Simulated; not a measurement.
**Structure relaxation of Ta₃Sn**

Computed with DFT PBE, scalar-relativistic, plane waves, PAW.

The start is a database structure of Ta₃Sn, space group Pm-3n (No. 223).

Input of the last, converged step (default PAW datasets):

```yaml
crystal:
  lattice:
    - [5.3202302461, 0.0, 0.0]
    - [0.0, 5.3202302461, 0.0]
    - [0.0, 0.0, 5.3202302461]
  atoms:
    - { symbol: Ta, position: [0.25, 0.0, 0.5] }
    - { symbol: Ta, position: [0.5, 0.75, 0.0] }
    - { symbol: Ta, position: [0.75, 0.0, 0.5] }
    - { symbol: Ta, position: [0.5, 0.25, 0.0] }
    - { symbol: Ta, position: [0.0, 0.5, 0.75] }
    - { symbol: Ta, position: [0.0, 0.5, 0.25] }
    - { symbol: Sn, position: [0.0, 0.0, 0.0] }
    - { symbol: Sn, position: [0.5, 0.5, 0.5] }
basis:
  ecutwfc: 420
kpoints:
  mp_grid: { grid: [8, 8, 8] }
hamiltonian:
  xc: pbe
scf:
  occupations: { method: gaussian, width: 0.1 }
output:
  forces: true
  stress: true
  eigenvalues: true
relax:
  adjacent_minimum: "off"
  f_tol: 0.01
  max_steps: 80
  cell: { stress_tol: 0.05 }
```

Launched as:

```bash
dft run input.yaml --threads 1 --pin off --max-ram 2560MiB --backend cpu --events-out ev --progress --plain --runs-dir out
```

The run took 51 s on 1 thread of Arm Neoverse V1, on a shared host, peak memory 0.55 GiB.

The program printed at the end:

```
SCF converged after 4 iterations
Free energy (F): -71642.245116 eV
Harris-Foulkes:  -71642.245116 eV  (|F-HF|=1.46e-11)
Internal energy: -71642.194457 eV  (E = F + TS)
E sigma→0 (E₀):  -71642.219786 eV
Entropy (-TS):   -0.050658 eV (-6.332 meV/atom)
Fermi energy:    17.587576 eV
--- Per-component energies (eV) ---
  E_band       = -696.068679
  E_kinetic    = 2573.897637
  E_local      = -4611.976075  (includes V_loc(G=0)·N_el)
  E_nonlocal   = 24.492639
  E_hartree    = 2069.067151
  E_xc         = -2075.399114
  E_vxc        = -1416.963382  (∫ρ·V_xc dr)
  E_paw        = -58661.802798  (= ΣΔE_a)
  E_vpaw       = -1403.654997  (= ΣTr[D̂ρ^β])
  E_aug_tail   = 0.000976  (compensation charges beyond the density's cutoff)
  E_ewald      = -10960.474874
  E_smearing   = -0.050658  (= −TS)
  E_closure    = 0.000000  (closes the sum)
  Σ components = -71642.245116   (vs F -71642.245116, Δ=0.00e0)
--- Forces (eV/Å), atoms counted from 1 ---
  atom   1  Ta     0.00000000     0.00000000     0.00000000
  atom   2  Ta     0.00000000     0.00000000     0.00000000
  atom   3  Ta     0.00000000     0.00000000     0.00000000
  atom   4  Ta     0.00000000     0.00000000     0.00000000
  atom   5  Ta     0.00000000     0.00000000     0.00000000
  atom   6  Ta     0.00000000     0.00000000     0.00000000
  atom   7  Sn     0.00000000     0.00000000     0.00000000
  atom   8  Sn     0.00000000     0.00000000     0.00000000
  max |Σ_I F_I| component: 2.31e-18 eV/Å
--- Stress (GPa, compression-positive) ---
        0.019012       0.000000       0.000000
        0.000000       0.019012       0.000000
        0.000000       0.000000       0.019012
  P = ⅓ Tr σ = 0.0190 GPa (0.190 kbar)
--- Relaxed structure (1 steps of the walk, 1 accepted, 1 SCFs on fresh bases) ---
  F+E_penalty+E_count = -71642.24511554 eV   max|allowed force component| = 3.180e-18 eV/Å   (the final SCF, on the basis selected at the relaxed cell)
  cell:  # Å, volume = 150.5883 Å³
    - [5.320230, 0.0, 0.0]
    - [0.0, 5.320230, 0.0]
    - [0.0, 0.0, 5.320230]
  atoms:
    - { symbol: Ta, position: [0.25, 0.0, 0.5] }
    - { symbol: Ta, position: [0.5, 0.75, 0.0] }
    - { symbol: Ta, position: [0.75, 0.0, 0.5] }
    - { symbol: Ta, position: [0.5, 0.25, 0.0] }
    - { symbol: Ta, position: [0.0, 0.5, 0.75] }
    - { symbol: Ta, position: [0.0, 0.5, 0.25] }
    - { symbol: Sn, position: [0.0, 0.0, 0.0] }
    - { symbol: Sn, position: [0.5, 0.5, 0.5] }
```

Absolute energies hang on the potentials; compare differences alone.

The result has space group Pm-3n (No. 223). Ta is coordinated by 2 Ta at 2.66 Å, 4 Sn at 2.97 Å and 8 Ta at 3.26 Å; around Sn lie 12 Ta at 2.97 Å.

Against the elements it lies at -0.04 eV/atom. Formation energies are uncorrected and refer to the elements' standard structures at the same level.

The k mesh leaves about 4 meV/atom of noise in metals. Spin–orbit coupling is left out.

Symmetry constrained the relaxation, so the result can be a saddle point.